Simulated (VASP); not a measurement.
# SiC (Moissanite 3C) (F-43m) in VASP: a series of runs, part 2 of 2

VASP 6.6.1.

**3. Band structure, HSE03**

POSCAR reads:

```
SiC
1.0
    0.0000000000      2.1790000000      2.1790000000
    2.1790000000      0.0000000000      2.1790000000
    2.1790000000      2.1790000000      0.0000000000
Si C
1 1
Direct
    0.0000000000      0.0000000000      0.0000000000
    0.7500000000      0.7500000000      0.7500000000
```

INCAR.step1 reads:

```
SYSTEM = SiC
ALGO = Normal ; EDIFF = 1E-5
ENCUT = 520 ; GGA = PE
ISIF = 2 ; ISMEAR = 0
KPAR = 4 ; LASPH = .TRUE.
LCHARG = .FALSE. ; LREAL = .FALSE.
LWAVE = .TRUE. ; NELM = 100
PREC = Accurate ; SIGMA = 0.02
```

INCAR.step2 reads:

```
SYSTEM = SiC
ALGO = Normal ; EDIFF = 1E-6
ENCUT = 520 ; GGA = PE
HFSCREEN = 0.3 ; ISIF = 2
ISMEAR = 0 ; ISTART = 1
KPAR = 4 ; LASPH = .TRUE.
LCHARG = .FALSE. ; LHFCALC = .TRUE.
LREAL = .FALSE. ; LWAVE = .FALSE.
NELM = 100 ; PREC = Accurate
PRECFOCK = Fast ; SIGMA = 0.02
```

KPOINTS reads:

```
k-points
0
G
  8 8 8
  0 0 0
```

KPOINTS_OPT reads:

```
path GXWKGLUWLK,UX
10
line-mode
reciprocal
 0.0000000000  0.0000000000  0.0000000000  G
 0.5000000000  0.0000000000  0.5000000000  X

 0.5000000000  0.0000000000  0.5000000000  X
 0.5000000000  0.2500000000  0.7500000000  W

 0.5000000000  0.2500000000  0.7500000000  W
 0.3750000000  0.3750000000  0.7500000000  K

 0.3750000000  0.3750000000  0.7500000000  K
 0.0000000000  0.0000000000  0.0000000000  G

 0.0000000000  0.0000000000  0.0000000000  G
 0.5000000000  0.5000000000  0.5000000000  L

 0.5000000000  0.5000000000  0.5000000000  L
 0.6250000000  0.2500000000  0.6250000000  U

 0.6250000000  0.2500000000  0.6250000000  U
 0.5000000000  0.2500000000  0.7500000000  W

 0.5000000000  0.2500000000  0.7500000000  W
 0.5000000000  0.5000000000  0.5000000000  L

 0.5000000000  0.5000000000  0.5000000000  L
 0.3750000000  0.3750000000  0.7500000000  K

 0.6250000000  0.2500000000  0.6250000000  U
 0.5000000000  0.0000000000  0.5000000000  X
```

Potentials or basis: VASP PAW PBE potentials, release 64 (Si, C).

Launch:

```console
cat potpaw_PBE.64/Si/POTCAR potpaw_PBE.64/C/POTCAR > POTCAR
cp INCAR.step1 INCAR
mpirun -np 4 vasp_std > vasp.out
cp INCAR.step2 INCAR
mpirun -np 4 vasp_std > vasp.out
```

It converged, with:

| Item | Value |
| --- | --- |
| Free energy | -17.0167 eV |
| Pressure | -1.5 GPa |
| Band gap on the k mesh | 2.03 eV, indirect (least direct gap 5.51 eV) |
| Band gap along the path | 2.03 eV, indirect (least direct gap 5.51 eV) |

Levels at the corners of the path, in eV from the valence-band top:
```tsv
point	band 1	band 2	band 3	band 4	band 5	band 6	band 7	band 8
Γ	-16.90	0.00	0.00	0.00	7.30	8.35	8.35	8.35
X	-11.50	-8.47	-3.47	-3.47	2.03	5.15	15.65	15.76
X	-11.50	-8.47	-3.47	-3.47	2.03	5.15	15.65	15.67
W	-11.27	-7.62	-5.39	-5.01	6.10	10.65	10.77	10.80
W	-11.27	-7.62	-5.39	-5.01	6.10	10.65	10.77	10.80
K	-11.51	-7.89	-5.97	-2.82	3.88	8.83	13.25	13.93
K	-11.51	-7.89	-5.97	-2.82	3.88	8.83	13.25	13.93
Γ	-16.90	0.00	0.00	0.00	7.30	8.35	8.35	8.35
Γ	-16.90	0.00	0.00	0.00	7.30	8.35	8.35	8.35
L	-13.06	-9.27	-1.15	-1.15	6.40	8.24	8.24	11.30
L	-13.06	-9.27	-1.15	-1.15	6.40	8.24	8.24	11.30
U	-11.51	-7.89	-5.97	-2.82	3.88	8.83	13.25	13.92
U	-11.51	-7.89	-5.97	-2.82	3.88	8.83	13.25	13.93
W	-11.27	-7.62	-5.39	-5.01	6.10	10.65	10.77	10.80
W	-11.27	-7.62	-5.39	-5.01	6.10	10.65	10.77	10.80
L	-13.06	-9.27	-1.15	-1.15	6.40	8.24	8.24	11.30
L	-13.06	-9.27	-1.15	-1.15	6.40	8.24	8.24	11.30
K	-11.51	-7.89	-5.97	-2.82	3.88	8.83	13.25	13.93
U	-11.51	-7.89	-5.97	-2.82	3.88	8.83	13.25	13.94
X	-11.50	-8.47	-3.47	-3.47	2.03	5.15	15.65	15.69
```

Caveat: the PAW data sets were made with another functional, which shifts forces and pressure a little.

**4. Band structure, PBE0**

POSCAR is that of step 3.

INCAR.step1 is that of step 3.

INCAR.step2 reads:

```
SYSTEM = SiC
AEXX = 0.25 ; ALGO = Normal
EDIFF = 1E-6 ; ENCUT = 520
GGA = PE ; HFRCUT = -1
ISIF = 2 ; ISMEAR = 0
ISTART = 1 ; KPAR = 4
LASPH = .TRUE. ; LCHARG = .FALSE.
LHFCALC = .TRUE. ; LREAL = .FALSE.
LWAVE = .FALSE. ; NELM = 100
PREC = Accurate ; PRECFOCK = Fast
SIGMA = 0.02
```

KPOINTS is that of step 3.

KPOINTS_OPT is that of step 3.

Launch:

```console
cat potpaw_PBE.64/Si/POTCAR potpaw_PBE.64/C/POTCAR > POTCAR
cp INCAR.step1 INCAR
mpirun -np 4 vasp_std > vasp.out
cp INCAR.step2 INCAR
mpirun -np 4 vasp_std > vasp.out
```

Hardware: 4 MPI ranks of AMD EPYC 9R45 (Zen 5), shared host.

Results (log left out):

- Free energy: -18.4713 eV
- Pressure: -2.0 GPa
- Band gap on the k mesh: 2.95 eV, indirect (least direct gap 6.47 eV)
- Band gap along the path: 2.95 eV, indirect (least direct gap 6.47 eV)

Levels at the corners of the path, in eV from the valence-band top:
```tsv
point	band 1	band 2	band 3	band 4	band 5	band 6	band 7	band 8
Γ	-17.04	0.00	0.00	0.00	8.28	9.33	9.33	9.33
X	-11.63	-8.59	-3.51	-3.51	2.95	6.11	16.72	16.83
X	-11.63	-8.59	-3.51	-3.51	2.95	6.11	16.72	16.74
W	-11.38	-7.73	-5.49	-5.10	7.10	11.69	11.81	11.81
W	-11.38	-7.73	-5.49	-5.10	7.10	11.69	11.81	11.81
K	-11.63	-8.01	-6.08	-2.86	4.83	9.84	14.30	14.99
K	-11.63	-8.01	-6.08	-2.86	4.83	9.84	14.30	14.98
Γ	-17.04	0.00	0.00	0.00	8.28	9.33	9.33	9.33
Γ	-17.04	0.00	0.00	0.00	8.28	9.33	9.33	9.33
L	-13.19	-9.41	-1.16	-1.16	7.38	9.23	9.23	12.32
L	-13.19	-9.41	-1.16	-1.16	7.38	9.23	9.23	12.32
U	-11.63	-8.01	-6.08	-2.86	4.83	9.84	14.30	14.98
U	-11.63	-8.01	-6.08	-2.86	4.83	9.84	14.30	14.99
W	-11.38	-7.73	-5.49	-5.10	7.10	11.69	11.81	11.81
W	-11.38	-7.73	-5.49	-5.10	7.10	11.69	11.81	11.81
L	-13.19	-9.41	-1.16	-1.16	7.38	9.23	9.23	12.32
L	-13.19	-9.41	-1.16	-1.16	7.38	9.23	9.23	12.32
K	-11.63	-8.01	-6.08	-2.86	4.83	9.84	14.30	14.99
U	-11.63	-8.01	-6.08	-2.86	4.83	9.84	14.30	15.00
X	-11.63	-8.59	-3.51	-3.51	2.95	6.11	16.72	16.76
```

Caveat: the PAW data sets were made with another functional, which shifts forces and pressure a little.

**5. Band structure, r2SCAN-EpsX**

POSCAR is that of step 4.

INCAR.step1 reads:

```
SYSTEM = SiC
ALGO = Normal ; EDIFF = 1E-8
ENCUT = 520 ; GGA = PE
ISIF = 2 ; ISMEAR = 0
KPAR = 4 ; LASPH = .TRUE.
LCHARG = .FALSE. ; LEPSILON = .TRUE.
LREAL = .FALSE. ; LWAVE = .FALSE.
NELM = 100 ; PREC = Accurate
SIGMA = 0.02
```

KPOINTS.step1 reads:

```
Automatic mesh
0
G
  10 10 10
  0 0 0
```

INCAR.step2 reads:

```
SYSTEM = SiC
ALGO = Normal ; EDIFF = 1E-5
ENCUT = 520 ; GGA = PE
ISIF = 2 ; ISMEAR = 0
KPAR = 4 ; LASPH = .TRUE.
LCHARG = .FALSE. ; LREAL = .FALSE.
LWAVE = .TRUE. ; NELM = 100
PREC = Accurate ; SIGMA = 0.02
```

KPOINTS.step2 reads:

```
k-points
0
G
  8 8 8
  0 0 0
```

INCAR.step3 reads:

```
SYSTEM = SiC
AEXX = 0.1429 ; ALGO = Normal
EDIFF = 1E-6 ; ENCUT = 520
HFRCUT = -1 ; ISIF = 2
ISMEAR = 0 ; ISTART = 1
KPAR = 4 ; LASPH = .TRUE.
LCHARG = .FALSE. ; LHFCALC = .TRUE.
LMIXTAU = .TRUE. ; LREAL = .FALSE.
LWAVE = .FALSE. ; METAGGA = R2SCAN
NELM = 100 ; PREC = Accurate
PRECFOCK = Fast ; SIGMA = 0.02
```

KPOINTS.step3 reads:

```
k-points
0
G
  8 8 8
  0 0 0
```

KPOINTS_OPT is that of step 4.

Launch:

```console
cat potpaw_PBE.64/Si/POTCAR potpaw_PBE.64/C/POTCAR > POTCAR
cp INCAR.step1 INCAR
cp KPOINTS.step1 KPOINTS
mpirun -np 4 vasp_std > vasp.out
cp INCAR.step2 INCAR
cp KPOINTS.step2 KPOINTS
mpirun -np 4 vasp_std > vasp.out
cp INCAR.step3 INCAR
cp KPOINTS.step3 KPOINTS
mpirun -np 4 vasp_std > vasp.out
```

Results (log left out):

| Quantity | Value |
| --- | --- |
| Free energy | -20.6302 eV |
| Pressure | -2.4 GPa |
| Band gap on the k mesh | 2.55 eV, indirect (least direct gap 6.05 eV) |
| Band gap along the path | 2.55 eV, indirect (least direct gap 6.05 eV) |

Levels at the corners of the path, in eV from the valence-band top:
```
point  band 2  band 3  band 4  band 5  band 6  band 7
    Γ    0.00    0.00    0.00    7.84    8.87    8.87
    X   -8.46   -3.49   -3.49    2.55    5.72   16.40
    X   -8.46   -3.49   -3.49    2.55    5.72   16.40
    W   -7.60   -5.43   -5.03    6.69   11.24   11.38
    W   -7.60   -5.43   -5.03    6.69   11.24   11.38
    K   -7.88   -6.00   -2.85    4.43    9.45   13.90
    K   -7.88   -6.00   -2.85    4.43    9.45   13.90
    Γ    0.00    0.00    0.00    7.84    8.87    8.87
    Γ    0.00    0.00    0.00    7.84    8.87    8.87
    L   -9.27   -1.16   -1.16    6.96    8.77    8.77
    L   -9.27   -1.16   -1.16    6.96    8.77    8.77
    U   -7.88   -6.00   -2.85    4.43    9.45   13.90
    U   -7.88   -6.00   -2.85    4.43    9.45   13.90
    W   -7.60   -5.43   -5.03    6.69   11.24   11.38
    W   -7.60   -5.43   -5.03    6.69   11.24   11.38
    L   -9.27   -1.16   -1.16    6.96    8.77    8.77
    L   -9.27   -1.16   -1.16    6.96    8.77    8.77
    K   -7.88   -6.00   -2.85    4.43    9.45   13.90
    U   -7.88   -6.00   -2.85    4.43    9.45   13.90
    X   -8.46   -3.49   -3.49    2.55    5.72   16.40
```

Caveat: the PAW data sets were made with another functional, which shifts forces and pressure a little.

**6. Overview**

```csv
level,screening parameter,exchange at q = 0,share of exact exchange,gap on the mesh (eV),pressure (GPa)
HSE06,0.2 1/A,-,-,2.25,-1.8
HSE03,-,-,-,2.03,-1.5
PBE0,-,truncated,-,2.95,-2.0
r2SCAN-EpsX,-,truncated,0.1429,2.55,-2.4
```

Alike in all rows: task band structure; potentials or basis VASP PAW PBE potentials, release 64 (Si, C); no spin polarisation; cell as given; k mesh 8 × 8 × 8; cutoff (eV) 520; smearing gaussian 0.02 eV.

On the cell as given the gap runs from 2.03 eV (HSE03) to 2.95 eV (PBE0). The pressure there spans -2.4 GPa (r2SCAN-EpsX) to -1.5 GPa (HSE03); a positive pressure means that this level wants a larger cell, a negative one a smaller.

Caveats: the PAW data sets were made with another functional, which shifts forces and pressure a little.

Absolute energies hang on the potentials; compare differences alone.

**7. Comparison with measurements**

Step 2. A measured gap of SiC is 2.4 eV (indirect; quoted in “Insight into the structural, elastic and electronic properties of a new orthorhombic 6O-SiC polytype”, 2020, pmc:7200658); the calculated 2.25 eV misses it by -0.15 eV. The value is that of HSE06, without temperature or zero-point motion.

Step 3. Against the measured gap of SiC, 2.4 eV (indirect; quoted in “Insight into the structural, elastic and electronic properties of a new orthorhombic 6O-SiC polytype”, 2020, pmc:7200658), the calculated 2.03 eV is off by -0.37 eV. The value is that of HSE03, without temperature or zero-point motion.

Step 4. A measured gap of SiC is 2.4 eV (indirect; quoted in “Insight into the structural, elastic and electronic properties of a new orthorhombic 6O-SiC polytype”, 2020, pmc:7200658); the calculated 2.95 eV misses it by +0.55 eV. The value is that of PBE0, without temperature or zero-point motion.

Step 5. Measured gap of SiC: 2.4 eV (indirect; quoted in “Insight into the structural, elastic and electronic properties of a new orthorhombic 6O-SiC polytype”, 2020, pmc:7200658). This calculation gives 2.55 eV (+0.15 eV). The value is that of r2SCAN-EpsX, without temperature or zero-point motion.
